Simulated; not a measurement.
## Field gradients of K₃HS₂O₈ from run to run

Cell of run 1: a computed structure from the Materials Project (it need not be an observed phase), atoms as given.

```cif
data_K3HS2O8
_symmetry_space_group_name_H-M 'C2/m'
_symmetry_Int_Tables_number 12
_cell_length_a 9.7549
_cell_length_b 5.8372
_cell_length_c 7.8040
_cell_angle_alpha 90.000
_cell_angle_beta 110.110
_cell_angle_gamma 90.000
loop_
_atom_site_label
_atom_site_type_symbol
_atom_site_symmetry_multiplicity
_atom_site_Wyckoff_symbol
_atom_site_fract_x
_atom_site_fract_y
_atom_site_fract_z
K1 K 4 i 0.2028 0.0000 0.6119
K3 K 2 a 0.0000 0.0000 0.0000
H H 2 b 0.5000 0.0000 0.0000
S S 4 i 0.4203 0.0000 0.2326
O7 O 8 j 0.4930 0.7898 0.7002
O9 O 4 i 0.7177 0.0000 0.7286
O13 O 4 i 0.3813 0.0000 0.0212
```

One atom of each set is listed; the run and its k-mesh use a cell of 14 atoms with edges of 5.68, 5.68, 7.80 Å.

Relaxed positions (PBE, cell held):

K1 (0.1998, 0.0000, 0.6077)
K3 (0.0000, 0.0000, 0.0000)
H (0.5000, 0.0000, 0.0000)
S (0.4218, 0.0000, 0.2357)
O7 (0.4911, 0.7892, 0.6954)
O9 (0.7175, 0.0000, 0.7285)
O13 (0.3831, 0.0000, 0.0244)

All runs are DFT with the program (plane waves and PAW, scalar-relativistic unless spin–orbit coupling is named, Γ-centred meshes, Fermi–Dirac smearing where given) in this cell.

Run 1: PBE, atoms as given; 420 eV, 4×4×3 k-points, smearing 0.02 eV.
Run 2: PBE, atoms relaxed; 420 eV, 4×4×3 k-points, smearing 0.02 eV.
Run 3: r2SCAN, at the relaxed atoms; 500 eV, 4×4×3 k-points, smearing 0.02 eV.
Run 4: PBE, gradients read without the response of the cores, at the relaxed atoms; 420 eV, 4×4×3 k-points, smearing 0.02 eV.

```tsv
run	S V_zz (η)	O7 V_zz (η)	O9 V_zz (η)	O13 V_zz (η)
1	3.04 (0.05)	13.08 (0.05)	13.11 (0.07)	13.41 (0.63)
2	2.95 (0.13)	13.34 (0.05)	13.16 (0.05)	13.50 (0.59)
3	3.19 (0.14)	13.83 (0.04)	13.62 (0.05)	13.96 (0.59)
4	?	?	?	?
```

V_zz in 10²¹ V/m²; 4 of the 7 sets of like atoms are followed.

Task: Estimate the row of run 4.

Result: S: 2.90 (0.14); O7: 13.74 (0.05); O9: 13.56 (0.05); O13: 13.87 (0.59). It lies nearest to run 3, from whose tensors on these sites it differs by 0.29 at most (largest principal value of the difference, on S). Taken one at a time, the positions of the atoms (as given or relaxed) move the tensors on these sites by up to 0.58 (largest principal value of the change, on O9), the functional (r2SCAN with its higher cutoff) by 0.49 (O7), the response of the cores by 0.40 (O9).

In runs 1, 3 the atoms aren't at the calculated equilibrium (largest force 0.35, 0.74 eV/Å).

Timing: 4 timed runs behind this (inputs of 14 atoms) needed 18 to 59 s of wall time each, on one thread of Arm Neoverse V1. Launch command: `dft run input.yaml --threads 1 --pin off --max-ram 2560MiB --backend cpu --events-out ev --progress --plain --runs-dir out`. The hosts were shared with other jobs. The program was a development build.
